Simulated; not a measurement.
# InTe (Fm-3m): equation of state

How stiff is InTe in PBEsol, and what volume does it want? The cell is scaled to several volumes.

Everything below comes from runs of the program. Logs are shortened: lines on timing, memory, paths and dates and some standing lists are left out, and cuts for length are marked.

## (1) The structure

Symmetry: Fm-3m, No. 225, cubic system. The conventional cell has a = 6.160 Å, b = 6.160 Å, c = 6.160 Å, α = 90.00°, β = 90.00°, γ = 90.00°. Te (site symmetry m-3m) is surrounded by 6 In at 3.08 Å. In (site symmetry m-3m) is surrounded by 6 Te at 3.08 Å.

## (2) Single point, PBEsol, 27.47 Å³/atom (volume scaled by 0.94)

Contents of input.yaml:

```yaml
crystal:
  lattice:
    - [0.0, 3.0171252148, 3.0171252148]
    - [3.0171252148, 0.0, 3.0171252148]
    - [3.0171252148, 3.0171252148, 0.0]
  atoms:
    - { symbol: Te, position: [0.5, 0.5, 0.5] }
    - { symbol: In, position: [0.0, 0.0, 0.0] }
hamiltonian:
  xc: pbesol
  pseudopotentials: { kind: paw }
kpoints:
  mp_grid: { grid: [8, 8, 8] }
scf:
  occupations: { method: fermi_dirac, width: 0.05 }
output:
  forces: true
  stress: true
  eigenvalues: true
```

Potentials or basis: built-in PAW.

The run is started by

```
$ dft run input.yaml --threads 2 --pin off --max-ram 5632MiB --backend cpu --events-out ev --progress --plain --runs-dir out
```

Standard output:

```text
Warning: RAYON_NUM_THREADS=2 ignored (pool sized by the plan → 2); use --threads N
Engine: dft, x86_64-unknown-linux-gnu
Pseudopotentials: kind: paw
Pseudopotential: Te, paw, valence charge 16, recommended cutoff 420 eV (normal), Te.paw
Pseudopotential: In, paw, valence charge 13, recommended cutoff 420 eV (normal), In.paw
Functional definition: PBEsol
  exchange = pbesol_x
  correlation = pbesol_c
Crystal: 2 atoms, lattice volume = 54.930 Å³
Basis set: ecut = 420 eV, 1067 PW (Γ), exchange–correlation on 60×60×60 points (8 copies of the dense FFT grid, shifted against one another)
Bands: 19, of which v1, the nominal top of the filled ones, is band 15 counted from 1 (14 counted from 0)
Symmetry: 48 space group operations
Space group: Fm-3m (ITA 225), of the structure as read, at distance tolerance 3.8e-5 Å
k-points: 29 of 512
Non-local potential: Te, projectors of the file, l = 0: 2, l = 1: 2, l = 2: 2, l = 3: 2
Non-local potential: In, projectors of the file, l = 0: 2, l = 1: 2, l = 2: 2, l = 3: 2
PAW form: soft (Blöchl's): semilocal exchange-correlation on the pseudo side does not see the compensation charge
PAW frozen core: Te, regenerated for the run's functional, and the local potential with it (the file was generated under x = pbe(κ = 0.804, μ = 0.2195149727645171), c = pbe(β = 0.06672455060314922))
PAW frozen core: In, regenerated for the run's functional, and the local potential with it (the file was generated under x = pbe(κ = 0.804, μ = 0.2195149727645171), c = pbe(β = 0.06672455060314922))
PAW one-centre angular grid: Te, 590 points (default); XC on 64 Gauss nodes
PAW one-centre angular grid: In, 590 points (default); XC on 64 Gauss nodes
Initial density: superposition of atomic densities (neutral atoms: chi_scale 0, normalization atom), corrected by the library's trained network
Initial wavefunctions: pseudopotential atomic-orbital guess
Functional: x = pbesol(κ = 0.804, μ = 0.12345679012345678), c = pbesol(β = 0.046)
SCF iter   1: F=—  HF=-12427.450534 eV  |F-HF|=—  |Δ(HF+E_count)|=         —  Δρ=2.87e-3  dr2=4.93e-3  ethr=1.77e-3  ⟨swp⟩=6.1  Hψ=2850  notcnv=0
preconditioner: auto → none  [insulator: Δε(μ)=0.153 eV  Ē_g=14.520 eV  σ=0.050 eV  W_gap=0.60  n_scr=14 (ndim 8)  ℏωp=21.8 eV  f_vac=0.006  D(μ)=1.22/eV (n_scr^D=8)  ε∞_Penn≈3.3]
SCF iter   2: F=—  HF=-12427.446620 eV  |F-HF|=—  |Δ(HF+E_count)|=   3.91e-3  Δρ=9.01e-4  dr2=3.69e-4  ethr=1.70e-5  ⟨swp⟩=2.0  Hψ=1153  notcnv=0
SCF iter   3: F=—  HF=-12427.446653 eV  |F-HF|=—  |Δ(HF+E_count)|=   3.28e-5  Δρ=2.87e-4  dr2=3.05e-5  ethr=1.27e-6  ⟨swp⟩=2.0  Hψ=972  notcnv=0
SCF iter   4: F=—  HF=-12427.446660 eV  |F-HF|=—  |Δ(HF+E_count)|=   7.13e-6  Δρ=1.09e-4  dr2=8.13e-6  ethr=1.05e-7  ⟨swp⟩=2.0  Hψ=972  notcnv=0
SCF iter   5: F=—  HF=-12427.446657 eV  |F-HF|=—  |Δ(HF+E_count)|=   2.69e-6  Δρ=3.31e-5  dr2=4.58e-7  ethr=2.80e-8  ⟨swp⟩=2.0  Hψ=973  notcnv=0
SCF iter   6: F=-12427.446657 eV  HF=-12427.446657 eV  |F-HF|=2.23e-8  |Δ(HF+E_count)|=   2.41e-7  Δρ=8.46e-6  dr2=2.38e-8  ethr=3.45e-10  ⟨swp⟩=6.0  Hψ=2516  notcnv=0
SCF 1 converged in 6 iterations: F = -12427.446657 eV  dr2 = 2.38e-8
SCF converged after 6 iterations
Free energy (F): -12427.446657 eV
Harris-Foulkes:  -12427.446657 eV  (|F-HF|=2.23e-8)
Internal energy: -12427.436519 eV  (E = F + TS)
E sigma→0 (E₀):  -12427.441588 eV
Entropy (-TS):   -0.010138 eV (-5.069 meV/atom)
Fermi energy:    10.871583 eV
--- Per-component energies (eV) ---
  E_band       = -255.858865
  E_kinetic    = 425.045647
  E_local      = -2229.240195  (includes V_loc(G=0)·N_el)
  E_nonlocal   = 60.469952
  E_hartree    = 1187.274427
  E_xc         = -338.404211
  E_vxc        = -205.975450  (∫ρ·V_xc dr)
  E_paw        = -8667.348747  (= ΣΔE_a)
  E_vpaw       = -680.717001  (= ΣTr[D̂ρ^β])
  E_aug_tail   = -0.000155  (compensation charges beyond the density's cutoff)
  E_ewald      = -2865.843956
  E_core_change = 0.610718  (= ΣΔE_core)
  E_smearing   = -0.010138  (= −TS)
  E_closure    = 0.000000  (closes the sum)
  Σ components = -12427.446657   (vs F -12427.446657, Δ=0.00e0)
--- Forces (eV/Å), atoms counted from 1 ---
  atom   1  Te     0.00000000    -0.00000000    -0.00000000
  atom   2  In    -0.00000000     0.00000000    -0.00000000
  max |Σ_I F_I| component: 3.10e-29 eV/Å
--- Stress (GPa, compression-positive) ---
        3.670753       0.000000       0.000000
        0.000000       3.670753      -0.000000
        0.000000      -0.000000       3.670753
  P = ⅓ Tr σ = 3.6708 GPa (36.708 kbar)
--- Band table (eV; the first three rows and the last of 29) ---
  k-point 0: bands = ["-26.3795", "-26.3795", "-26.3741", "-26.3741", "-26.3741", "-4.0030", "-4.0030", "-3.9741", "-3.9741", "-3.9741", "-2.3620", "8.7498", "8.9923", "8.9923", "8.9923", "16.1715", "16.1715", "16.1715", "16.2229"]
  k-point 1: bands = ["-26.3794", "-26.3794", "-26.3740", "-26.3739", "-26.3739", "-4.0088", "-4.0088", "-3.9745", "-3.9698", "-3.9698", "-2.2184", "7.0385", "9.0158", "9.0158", "10.4797", "15.0147", "15.1879", "15.1879", "16.3340"]
  k-point 2: bands = ["-26.3793", "-26.3793", "-26.3738", "-26.3734", "-26.3734", "-4.0246", "-4.0246", "-3.9760", "-3.9576", "-3.9576", "-1.8179", "5.2870", "9.0960", "9.0960", "11.4549", "13.8918", "13.8918", "13.9743", "16.6865"]
  k-point 28: bands = ["-26.3798", "-26.3786", "-26.3732", "-26.3732", "-26.3717", "-4.1979", "-4.0168", "-3.9623", "-3.9623", "-3.9199", "-0.2668", "4.9497", "5.9053", "5.9053", "11.1818", "13.3177", "15.9949", "15.9949", "19.2297"]
```

Run time: 0.73 s. Hardware: 2 threads of Intel Xeon 6975P-C (Granite Rapids), shared host; peak memory 0.37 GiB.

Results:

* Free energy: -12427.4467 eV
* Pressure: 3.7 GPa
* Band gap on the k mesh: none (metal or under the smearing width)

Caveat: the PAW data sets come from PBE, with cores solved anew for the run's functional, which leaves a small shift of forces and pressure.

## (3) Single point, PBEsol, 28.05 Å³/atom (volume scaled by 0.96)

input.yaml: that of step 2 with these lines changed.

```diff
@@ -2,5 +2,5 @@
   lattice:
-    - [0.0, 3.0171252148, 3.0171252148]
-    - [3.0171252148, 0.0, 3.0171252148]
-    - [3.0171252148, 3.0171252148, 0.0]
+    - [0.0, 3.0383732756, 3.0383732756]
+    - [3.0383732756, 0.0, 3.0383732756]
+    - [3.0383732756, 3.0383732756, 0.0]
   atoms:
@@ -19 +19,5 @@
   eigenvalues: true
+  write_density: true
+  write_potential: true
+  elf: true
+  volumetric_format: npy
```

Potentials or basis: built-in PAW.

The run is started by

```
$ dft run input.yaml --threads 2 --pin off --max-ram 5632MiB --backend cpu --events-out ev --progress --plain --runs-dir out
```

It took 0.8 s on 2 threads of Intel Xeon 6975P-C (Granite Rapids), shared host; peak memory 0.38 GiB.

Results (log left out):

- Free energy: -12427.4685 eV
- Pressure: 2.3 GPa
- Band gap on the k mesh: none (metal or under the smearing width)

Caveat: the PAW data sets come from PBE, with cores solved anew for the run's functional, which leaves a small shift of forces and pressure.

## (4) Single point, PBEsol, 28.63 Å³/atom (volume scaled by 0.98)

input.yaml: that of step 3 with these lines changed.

```diff
@@ -2,5 +2,5 @@
   lattice:
-    - [0.0, 3.0383732756, 3.0383732756]
-    - [3.0383732756, 0.0, 3.0383732756]
-    - [3.0383732756, 3.0383732756, 0.0]
+    - [0.0, 3.0593282362, 3.0593282362]
+    - [3.0593282362, 0.0, 3.0593282362]
+    - [3.0593282362, 3.0593282362, 0.0]
   atoms:
```

The run is started by

```
$ dft run input.yaml --threads 2 --pin off --max-ram 5632MiB --backend cpu --events-out ev --progress --plain --runs-dir out
```

Wall time 0.79 s (2 threads of Intel Xeon 6975P-C (Granite Rapids), shared host); peak memory 0.38 GiB.

The run converged. Its results:

* Free energy: -12427.4813 eV
* Pressure: 1.2 GPa
* Band gap on the k mesh: none (metal or under the smearing width)

Caveat: the PAW data sets come from PBE, with cores solved anew for the run's functional, which leaves a small shift of forces and pressure.

## (5) Single point, PBEsol, 29.22 Å³/atom

Contents of input.yaml:

```yaml
crystal:
  lattice:
    - [0.0, 3.08, 3.08]
    - [3.08, 0.0, 3.08]
    - [3.08, 3.08, 0.0]
  atoms:
    - { symbol: Te, position: [0.5, 0.5, 0.5] }
    - { symbol: In, position: [0.0, 0.0, 0.0] }
hamiltonian:
  xc: pbesol
  pseudopotentials: { kind: paw }
kpoints:
  mp_grid: { grid: [8, 8, 8] }
scf:
  occupations: { method: fermi_dirac, width: 0.05 }
output:
  forces: true
  stress: true
  eigenvalues: true
```

The run is started by

```
$ dft run input.yaml --threads 2 --pin off --max-ram 5632MiB --backend cpu --events-out ev --progress --plain --runs-dir out
```

Run time: 0.66 s. Hardware: 2 threads of Intel Xeon 6975P-C (Granite Rapids), shared host; peak memory 0.37 GiB.

It converged, with:

```yaml
Free_energy: -12427.4860 eV
Pressure: 0.1 GPa
Band_gap_on_the_k_mesh: none (metal or under the smearing width)
```

Caveat: the PAW data sets come from PBE, with cores solved anew for the run's functional, which leaves a small shift of forces and pressure.

## (6) Single point, PBEsol, 29.80 Å³/atom (volume scaled by 1.02)

input.yaml: that of step 5 with these lines changed.

```diff
@@ -2,5 +2,5 @@
   lattice:
-    - [0.0, 3.08, 3.08]
-    - [3.08, 0.0, 3.08]
-    - [3.08, 3.08, 0.0]
+    - [0.0, 3.1003979454, 3.1003979454]
+    - [3.1003979454, 0.0, 3.1003979454]
+    - [3.1003979454, 3.1003979454, 0.0]
   atoms:
@@ -19 +19,5 @@
   eigenvalues: true
+  write_density: true
+  write_potential: true
+  elf: true
+  volumetric_format: npy
```

Potentials or basis: built-in PAW.

The run is started by

```
$ dft run input.yaml --threads 2 --pin off --max-ram 5632MiB --backend cpu --events-out ev --progress --plain --runs-dir out
```

Run time: 0.86 s. Hardware: 2 threads of Intel Xeon 6975P-C (Granite Rapids), shared host; peak memory 0.38 GiB.

It converged, with:

```
Free energy            : -12427.4837 eV
Pressure               : -0.8 GPa
Band gap on the k mesh : none (metal or under the smearing width)
```

Caveat: the PAW data sets come from PBE, with cores solved anew for the run's functional, which leaves a small shift of forces and pressure.

## (7) Single point, PBEsol, 30.39 Å³/atom (volume scaled by 1.04)

Contents of input.yaml:

```yaml
crystal:
  lattice:
    - [0.0, 3.1205309638, 3.1205309638]
    - [3.1205309638, 0.0, 3.1205309638]
    - [3.1205309638, 3.1205309638, 0.0]
  atoms:
    - { symbol: Te, position: [0.5, 0.5, 0.5] }
    - { symbol: In, position: [0.0, 0.0, 0.0] }
hamiltonian:
  xc: pbesol
  pseudopotentials: { kind: paw }
kpoints:
  mp_grid: { grid: [8, 8, 8] }
scf:
  occupations: { method: fermi_dirac, width: 0.05 }
output:
  forces: true
  stress: true
  eigenvalues: true
```

The run is started by

```
$ dft run input.yaml --threads 2 --pin off --max-ram 5632MiB --backend cpu --events-out ev --progress --plain --runs-dir out
```

It took 0.74 s on 2 threads of Intel Xeon 6975P-C (Granite Rapids), shared host; peak memory 0.38 GiB.

Results (log left out):

- Free energy: -12427.4750 eV
- Pressure: -1.6 GPa
- Band gap on the k mesh: none (metal or under the smearing width)

Caveat: the PAW data sets come from PBE, with cores solved anew for the run's functional, which leaves a small shift of forces and pressure.

## (8) Single point, PBEsol, 30.97 Å³/atom (volume scaled by 1.06)

input.yaml: that of step 7 with these lines changed.

```diff
@@ -2,5 +2,5 @@
   lattice:
-    - [0.0, 3.1205309638, 3.1205309638]
-    - [3.1205309638, 0.0, 3.1205309638]
-    - [3.1205309638, 3.1205309638, 0.0]
+    - [0.0, 3.1404074931, 3.1404074931]
+    - [3.1404074931, 0.0, 3.1404074931]
+    - [3.1404074931, 3.1404074931, 0.0]
   atoms:
```

The run is started by

```
$ dft run input.yaml --threads 2 --pin off --max-ram 5632MiB --backend cpu --events-out ev --progress --plain --runs-dir out
```

Wall time 0.8 s (2 threads of Intel Xeon 6975P-C (Granite Rapids), shared host); peak memory 0.38 GiB.

The run converged. Its results:

| Property | Result |
| --- | --- |
| Free energy | -12427.4608 eV |
| Pressure | -2.3 GPa |
| Band gap on the k mesh | none (metal or under the smearing width) |

Caveat: the PAW data sets come from PBE, with cores solved anew for the run's functional, which leaves a small shift of forces and pressure.

## (9) Equation of state, PBEsol

Potentials or basis: built-in PAW.

No new run: the results of the series are fitted here.

What came out:

```yaml
Equilibrium_volume: 29.31 Å³/atom
Bulk_modulus: 48 GPa
Pressure_derivative_of_the_bulk_modulus: 5.0
```

Energy against volume, from the lowest point:
```
volume (Å³/atom)  energy (meV/atom)
          27.465              19.68
          28.049               8.76
          28.634               2.38
          29.218               0.00
          29.802               1.17
          30.387               5.50
          30.971              12.63
```

The run has no spin-orbit coupling, so splittings on Te are missing. Zero-point motion and thermal expansion aren't in these numbers.
